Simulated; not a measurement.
The system is CsPbF3.

```xyz
5
Lattice="4.7748 0.0000 0.0000 0.0000 4.7748 0.0000 0.0000 0.0000 4.7748" Properties=species:S:1:pos:R:3 pbc="T T T"
Pb    0.0000    0.0000    0.0000
Cs    2.3874    2.3874    2.3874
F     0.0000    0.0000    2.3874
F     0.0000    2.3874    0.0000
F     2.3874    0.0000    0.0000
```

```yaml
Program: an electronic-structure code
Task: single point
Functional: PBE
Potentials_or_basis: built-in PAW
Cutoff: "420 eV (not typed: the program's choice for these potentials)"
k_mesh: 6 × 6 × 6
Occupations: fermi-dirac, width 0.05 eV
Spin: no spin polarisation
```

On this cell: pressure 3.9 GPa; largest force zero by symmetry; band gap on the k mesh 2.62 eV, direct.

The same run follows on a disturbed copy (atoms moved at random, drawn with an rms of 0.05 Å):

```
CELL_PARAMETERS angstrom
4.77480 0.00000 0.00000
0.00000 4.77480 0.00000
0.00000 0.00000 4.77480
ATOMIC_POSITIONS crystal
Pb 0.99239 0.00131 0.00173
Cs 0.50162 0.50155 0.49677
F 0.00282 0.00477 0.51001
F 0.00278 0.49352 0.99895
F 0.49620 0.99818 0.99335
```

Task: What does the disturbed cell give?

Result: The energy moves by +1.1 meV/atom; pressure 3.9 GPa; largest force 0.219 eV/Å; band gap on the k mesh 2.64 eV, direct.

Forces on the atoms (eV/Å):
```
Pb   0.140 -0.134  0.104
Cs  -0.045 -0.002  0.025
F   -0.003  0.014 -0.097
F   -0.003  0.109 -0.015
F   -0.088  0.013 -0.017
```

Caveats: spin-orbit coupling is left out, which as a rule narrows the gap of such compounds by several tenths of an eV.

A k mesh can miss the band edges.

Timing: of two timed runs behind this (PBE single point; inputs of 5 atoms), the shorter needed 1.5 s of wall time and the longer 11 s, on 2 threads of Arm Neoverse V2. Launch command: `dft run input.yaml --threads 2 --pin off --max-ram 5120MiB --backend cpu --events-out ev --progress --plain --runs-dir out`. The hosts were shared, so the times are rough. The program was a development build.
